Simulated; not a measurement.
EuSe (Fm-3m); start Eu1↑ Eu2↓; collinear moments without spin–orbit coupling.

```
Eu Se
1.0
     0.00000   -3.09550    3.09550
     0.00000    3.09550    3.09550
    -6.19100    0.00000    0.00000
Eu Se
2 2
Direct
  0.00000 0.00000 0.00000
  0.50000 0.50000 0.50000
  0.00000 0.00000 0.50000
  0.50000 0.50000 0.00000
```

The source of the geometry is a structure as deposited in COD, repeated to hold the magnetic orders; atoms and cell stay fixed.

Settings: LDA, 7×7×5 k mesh, Fermi–Dirac smearing of 0.05 eV. PAW means the program on its default frozen-core files. Site moments are integrated in spheres about the atoms. Start moments (μB): Eu1 7, Eu2 -7.

Iteration by iteration:

```csv
iteration,Harris–Foulkes energy less the last (meV),density residual (eV),M (μB),∫|m| (μB)
1,2867.477,6.1e+00,0.0000,14.2870
2,16149.782,1.2e+00,0.0000,14.0808
3,10729.062,2.4e-01,-0.0006,13.8845
4,4865.387,6.3e-01,0.0010,14.0616
5,1848.743,9.8e-03,0.0007,13.8855
6,808.392,1.3e-02,-0.0036,13.9026
7,348.900,1.1e-02,0.0143,13.8551
8,175.540,1.6e-03,-0.0041,13.8706
9,78.818,1.5e-03,0.0004,13.8889
10,38.233,5.4e-05,0.0000,13.8807
11,18.704,2.8e-04,0.0003,13.8850
12,9.410,3.9e-05,-0.0008,13.8823
13,-0.212,3.3e-03,0.0166,13.8875
14,-0.008,9.2e-04,-0.0099,13.8815
15,0.007,3.3e-05,-0.0009,13.8795
16,0.001,1.4e-05,-0.0005,13.8798
17,0.000,8.9e-08,0.0000,13.8805
18,0.000,2.9e-08,0.0000,13.8806
19,0.000,4.1e-06,-0.0006,13.8804
20,0.000,9.0e-07,0.0003,13.8805
21,0.000,1.1e-08,0.0000,13.8806
```

Site moments (μB): Eu1 6.76, Eu2 -6.76, Se3 0.02, Se4 -0.02. Cell moment 0.00 μB.

The PAW files were made with PBE; the program remakes their cores once for the run's functional and then keeps them frozen. Without U a semilocal functional puts the f levels too near the Fermi level, which can change moments and the order of magnetic states; site and cell moments are spin moments. The runs typed with the search for lower states off end where their start leads. With open f shells a run can end in a state that isn't the lowest. The magnetic state is the one that this cell and start allow. It needn't be the compound's measured order, which may need a larger cell or be absent.

Timing: the run behind this (4 atoms in its input) needed 27 s of wall time on 2 threads of Arm Neoverse V2, with a peak memory of 0.56 GiB. The command was `dft run input.yaml --threads 2 --pin off --max-ram 6144MiB --backend cpu --events-out ev --progress --plain --runs-dir out`. The host was shared, so the time is rough. The program was a development build.
